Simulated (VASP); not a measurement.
Ag3Au:

```
Ag Au
1.0
     4.11109    0.00000    0.00000
     0.00000    4.11109    0.00000
     0.00000    0.00000    4.11109
Ag Au
3 1
Cartesian
  2.0604 4.1047 2.0615
  0.0048 2.0492 2.0615
  2.0604 2.0492 0.0060
  4.0966 0.0191 4.0931
```

The cell comes from a database or a generator and needn't be the stable form of this composition.

The cell isn't the ideal one: all Ag atoms moved 0.04 Å in one direction.

| Item | Value |
| --- | --- |
| Program | VASP 6.6.1 |
| Task | relaxation of cell and atoms |
| Functional | PBE |
| Potentials or basis | VASP PAW PBE potentials, release 64 (Ag, Au) |
| Cutoff | 600 eV |
| k mesh | 7 × 7 × 7 |
| Occupations | methfessel-paxton, width 0.1 eV |
| Spin | no spin polarisation |

At the start: pressure 2.6 GPa; volume 17.37 Å³/atom.

Q: How do energy, volume and symmetry change on relaxing?

A: Over 9 steps the energy falls by 4.5 meV/atom and the volume is 17.79 Å³/atom (+2.4 %); space group Pm-3m (No. 221, to 0.05 Å).

Step by step:
| step | energy change (eV) | largest force (eV/Å) | pressure (GPa) | volume (Å³) |
| --- | --- | --- | --- | --- |
| 1 | 0.0000 | 0.2342 | 2.60 | 69.48 |
| 2 | -0.0110 | 0.1042 | -1.51 | 72.36 |
| 3 | -0.0157 | 0.1453 | -0.13 | 71.31 |
| 4 | -0.0168 | 0.0960 | -0.07 | 71.25 |
| 5 | -0.0175 | 0.0442 | 0.07 | 71.14 |
| 6 | -0.0175 | 0.0356 | 0.05 | 71.16 |
| 7 | -0.0177 | 0.0246 | -0.04 | 71.22 |
| 8 | -0.0178 | 0.0110 | -0.14 | 71.29 |
| 9 | -0.0178 | 0.0041 | 0.05 | 71.16 |

Final structure:
```
Ag Au
1.0
     4.14395   -0.00001    0.00000
    -0.00001    4.14399   -0.00001
     0.00000   -0.00001    4.14398
Ag Au
3 1
Direct
  0.50000 0.00014 0.50000
  0.99990 0.50000 0.50000
  0.50000 0.50000 0.99987
  0.00010 0.99986 0.00013
```

Run time: the PBE cell relaxation behind this (4 atoms in its input) took 18 min of wall time on one MPI rank of Intel Xeon Platinum 8559C (Emerald Rapids). Command: `mpirun -np 1 vasp_std > vasp.out`. The host was shared, so the time is rough.
